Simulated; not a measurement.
## AlGaAs2 (R3m), ideal shear of a crystal plane

Computed with an electronic-structure code, DFT r2SCAN, scalar-relativistic, plane waves, PAW. The runs took a 500 eV cutoff, a Γ-centred 7×4×3 mesh and Gaussian smearing (0.05 eV). No spin polarisation. Energies are free energies at this smearing, counted from the undisturbed cell; pressure is positive in compression.

The undisturbed cell (as given, not relaxed at this level; it stands at 0.1 GPa, and it needn't be the usual structure):

```
Al Ga As
1.0
     2.00566   -3.47391    0.00000
     2.00566   -1.15797   -6.54588
    10.02831    3.47391    0.00000
Al Ga As
3 3 6
Cartesian
  2.9669 -0.3618 -0.0047
  6.9782 -0.3618 -0.0047
  10.9895 -0.3618 -0.0047
  2.9669 -2.6777 -3.2704
  4.9725 0.7962 -3.2704
  8.9839 0.7962 -3.2704
  10.9895 1.9541 -4.0942
  4.9725 -1.5198 -4.0942
  8.9839 -1.5198 -4.0942
  2.9669 -2.6777 -0.8130
  4.9725 0.7962 -0.8130
  8.9839 0.7962 -0.8130
```

The cut lies on the cell's a–b face, a (0 1 -1) plane (indices in the standard cell, whose axes needn't be the Cartesian ones shown) of area 26.67 Å², between layers 1.28 Å apart. Vector c is tilted by f times 0·a + 1·b (length 6.943 Å) with the atoms' Cartesian places fixed: one unrelaxed fault a cell. The traction is dγ/du, the slope of γ against the slip u in Å.

| f | γ (mJ/m²) | traction (GPa) |
| --- | --- | --- |
| 0.0000 | 0 | 0.0 |
| 0.0833 | 511 | 16.4 |
| 0.1667 | 1667 | 21.5 |
| 0.2500 | 2684 | 8.9 |
| 0.3333 | 2800 | 1.2 |
| 0.4167 | 3249 | 11.8 |
| 0.5000 | 3646 | -1.5 |
| 0.5833 | 3123 | -12.8 |
| 0.6667 | 2639 | -2.3 |
| 0.7500 | 2506 | -7.7 |
| 0.8333 | 1657 | -20.0 |
| 0.9167 | 511 | -16.5 |

Question: Read off the first barrier and the stress needed to climb it, and compare with Frenkel's sinusoid.

Answer: The traction changes sign between f = 0.417 and 0.500, so by linear interpolation the first maximum lies at f = 0.491, a slip of 3.41 Å, with γ ≈ 3648 mJ/m², which stands in for the unstable fault energy γ_us, and the steepest sampled slope before it is 21.5 GPa. A sinusoid γ = γ_us sin²(πu/λ) with its maximum there has λ = 6.82 Å and a largest slope πγ_us/λ = 16.8 GPa (1 mJ/m² per Å = 0.01 GPa). The stand-in is too high: the stress and forces give a traction of 48.6 GPa across the line at this point, so it is no saddle, and slip that bends off the line crosses lower.

Question: Is there a metastable fault on this line?

Answer: Apart from points where γ returns to about zero, no local minimum shows among the samples, so at this sampling the line offers no fault for a dislocation to split on; a fault can still lie off the line.

The cut is rigid; relaxing the faces lowers these energies and usually the stresses.

The gap closes along the scan, which can put kinks into the curve.

Cost: 12 runs of about 35 core-minutes in all, on Intel Xeon Processor @ 2.70GHz (shared hosts).